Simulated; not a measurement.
Cu$_{2}$WS$_{4}$ in the program, relaxation

Run with:

```bash
dft run input.yaml --threads 1 --pin off --max-ram 2560MiB --backend cpu --events-out ev --progress --plain --runs-dir out
```

The input file (plane waves):

```yaml
crystal:
  lattice:
    - [0.0, 5.480107, 0.0]
    - [5.480107, 0.0, 0.0]
    - [2.740054, 2.740054, -5.06748]
  atoms:
    - { symbol: W, position: [0.0, 0.0, 0.0] }
    - { symbol: Cu, position: [0.0, 0.5, 0.0] }
    - { symbol: Cu, position: [0.5, 0.0, 0.0] }
    - { symbol: S, position: [0.357, 0.357, 0.7622] }
    - { symbol: S, position: [0.643, 0.1192, 0.2378] }
    - { symbol: S, position: [0.8808, 0.8808, 0.7622] }
    - { symbol: S, position: [0.1192, 0.643, 0.2378] }
  symmetry: { tolerance: 0.0003 }
kpoints:
  mp_grid: { grid: [4, 4, 4], shift: [0, 0, 0] }
magnetization:
  spin_polarized: false
scf:
  occupations: { method: methfessel_paxton, width: 0.2953 }
  n_extra_bands: 4
hamiltonian:
  pseudopotentials: { kind: paw }
  xc: r2scan
basis:
  ecutwfc: 500
output:
  forces: true
  stress: true
  eigenvalues: true
relax:
  max_steps: 40
  cell: {}
```

Origin of the cell: a database entry, scaled a little.

Output (shortened):

```
SCF iter   1: F=—  HF=-27286.784835 eV  Δρ=2.23e-2  dr2=5.09e-1  dr2_τ=1.23e-1
SCF iter   2: F=—  HF=-27286.849745 eV  S|Δr|=    0.00e0  Δρ=2.06e-2  dr2=4.22e-1  dr2_τ=9.59e-3
SCF iter   3: F=—  HF=-27286.757864 eV  S|Δr|=    0.00e0  Δρ=4.43e-3  dr2=2.24e-2  dr2_τ=3.70e-4
SCF iter   4: F=—  HF=-27286.753120 eV  S|Δr|=    0.00e0  Δρ=1.48e-3  dr2=3.25e-3  dr2_τ=4.98e-4
SCF iter   5: F=—  HF=-27286.753210 eV  S|Δr|=    0.00e0  Δρ=9.78e-4  dr2=1.29e-3  dr2_τ=1.56e-5
SCF iter   6: F=—  HF=-27286.753224 eV  S|Δr|=    0.00e0  Δρ=5.35e-4  dr2=3.48e-4  dr2_τ=4.53e-6
SCF iter   7: F=—  HF=-27286.753225 eV  S|Δr|=    0.00e0  Δρ=2.13e-4  dr2=5.73e-5  dr2_τ=4.32e-7
SCF iter   8: F=—  HF=-27286.753280 eV  S|Δr|=    0.00e0  Δρ=1.45e-5  dr2=5.71e-7  dr2_τ=1.53e-8
SCF iter   9: F=—  HF=-27286.753281 eV  S|Δr|=    0.00e0  Δρ=7.61e-6  dr2=1.01e-7  dr2_τ=2.63e-9
SCF iter  10: F=-27286.753281 eV  HF=-27286.753281 eV  S|Δr|=    0.00e0  Δρ=7.81e-7  dr2=1.28e-9  dr2_τ=6.61e-11
relax step   1: F+E_penalty+E_count = -27286.753281 eV  Δ(F+E_penalty+E_count) = +0.000e0 eV  max|allowed force component| = 8.839e-1 eV/Å  Δτ_max = 0.0000 Å  P = +2.953 GPa  Ω = 152.184 Å³ […]
relax step   2: F+E_penalty+E_count = -27286.865033 eV  Δ(F+E_penalty+E_count) = -1.118e-1 eV  max|allowed force component| = 1.287e-1 eV/Å  Δτ_max = 0.0725 Å  P = +0.281 GPa  Ω = 149.006 Å³ […]
relax step   3: F+E_penalty+E_count = -27286.881234 eV  Δ(F+E_penalty+E_count) = -1.620e-2 eV  max|allowed force component| = 4.324e-2 eV/Å  Δτ_max = 0.0313 Å  P = +0.062 GPa  Ω = 153.306 Å³ […]
relax step   4: F+E_penalty+E_count = -27286.883189 eV  Δ(F+E_penalty+E_count) = -1.955e-3 eV  max|allowed force component| = 3.043e-3 eV/Å  Δτ_max = 0.0120 Å  P = +0.025 GPa  Ω = 155.149 Å³ […]
relax step   5: F+E_penalty+E_count = -27286.883188 eV  Δ(F+E_penalty+E_count) = +4.703e-7 eV  max|allowed force component| = 1.604e-3 eV/Å  Δτ_max = 0.0033 Å  P = -0.006 GPa  Ω = 155.597 Å³ […]
relax step   6: F+E_penalty+E_count = -27286.884355 eV  Δ(F+E_penalty+E_count) = -1.166e-3 eV  max|allowed force component| = 1.584e-3 eV/Å  Δτ_max = 0.0000 Å  P = -0.003 GPa  Ω = 155.597 Å³  stress off target by 1.90e-2 GPa […]
SCF 6 converged in 7 iterations: F = -27286.884355 eV  dr2 = 3.96e-11
basis re-selected at this cell: Δ(F+E_penalty+E_count) = -1.166e-3 eV, ΔP = +0.004 GPa vs the last step (what re-selecting the basis moved, of the pressure what is left beyond the Pulay corre […]
SCF converged after 7 iterations
Stability not checked: this state was not tested for a lower state beside it, because cold or Methfessel-Paxton smearing, or corrected tetrahedra, fill the levels in a way that the test cannot read (fill_not_monotonic; […]
Free energy (F): -27286.884355 eV
Harris-Foulkes:  -27286.884355 eV  (|F-HF|=1.46e-11)
Internal energy: -27286.884390 eV  (E = F + TS)
E sigma→0 (E₀):  -27286.884364 eV
Entropy (-TS):   0.000035 eV (0.005 meV/atom)
Fermi energy:    6.994342 eV
--- Per-component energies (eV) ---
  E_band       = -1487.288137
  E_kinetic    = 1472.199065
  E_local      = -15694.885774  (includes V_loc(G=0)·N_el)
  E_nonlocal   = 913.275334
  E_hartree    = 6899.989061
  E_xc         = -779.718772
  E_vxc        = -882.153081  (∫ρ·V_xc dr)
  E_paw        = -14392.528579  (= ΣΔE_a)
  E_vpaw       = -1145.011820  (= ΣTr[D̂ρ^β])
  E_aug_tail   = 0.000250  (compensation charges beyond the density's cutoff)
  E_vtau       = 49.309945  (kinetic-family band-sum trace: ∫τ·v_τ [+ j·A + Jᵃ·Aᵃ] dr)
  E_ewald      = -5703.585743
  E_core_change = -1.629232  (= ΣΔE_core)
  E_smearing   = 0.000035  (= −TS)
  Σ components = -27286.884355   (vs F -27286.884355, Δ=0.00e0)
--- Forces (eV/Å), atoms counted from 1 ---
  atom   1  W     -0.000000    -0.000000    -0.000000
  atom   2  Cu     0.000000     0.000000     0.000000
  atom   3  Cu     0.000000     0.000000     0.000000
  atom   4  S      0.001584     0.001584    -0.001119
  atom   5  S      0.001584    -0.001584     0.001119
  atom   6  S     -0.001584    -0.001584    -0.001119
  atom   7  S     -0.001584     0.001584     0.001119
  max |Σ_I F_I| component: 3.51e-17 eV/Å
--- Stress (GPa, compression-positive) ---
       -0.013375       0.000000      -0.000000
        0.000000      -0.013375      -0.000000
       -0.000000      -0.000000       0.019037
  P = ⅓ Tr σ = -0.0026 GPa (-0.026 kbar)
--- Relaxed structure (5 steps of the walk, 5 accepted, 1 SCFs on fresh bases) ---
  F+E_penalty+E_count = -27286.884355 eV   max|allowed force component| = 1.584e-3 eV/Å   (the final SCF, on the basis selected at the relaxed cell)
  cell:  # Å, volume = 155.5969 Å³
    - [-6.593e-15, 5.421030, 2.674e-7]
    - [5.421030, -6.593e-15, 2.674e-7]
    - [2.710515, 2.710515, -5.294651]
  atoms:
    - { symbol: W, position: [-1.560e-19, -2.012e-19, 5.379e-19] }
    - { symbol: Cu, position: [-1.560e-19, 0.500000, 5.379e-19] }
    - { symbol: Cu, position: [0.500000, -2.012e-19, 5.379e-19] }
    - { symbol: S, position: [0.359479, 0.359479, 0.756565] }
    - { symbol: S, position: [0.640521, 0.116044, 0.243435] }
    - { symbol: S, position: [0.883956, 0.883956, 0.756565] }
    - { symbol: S, position: [0.116044, 0.640521, 0.243435] }
```

Caveats: no spin-orbit coupling, though heavy elements are present; the relaxation held the start's symmetry, so the end may be a saddle point; wide smearing.

It ran for 61 s on 1 thread of Intel(R) Xeon(R) 6975P-C (Granite Rapids), on a shared host, peak memory 0.88 GiB, from the program's own first density.
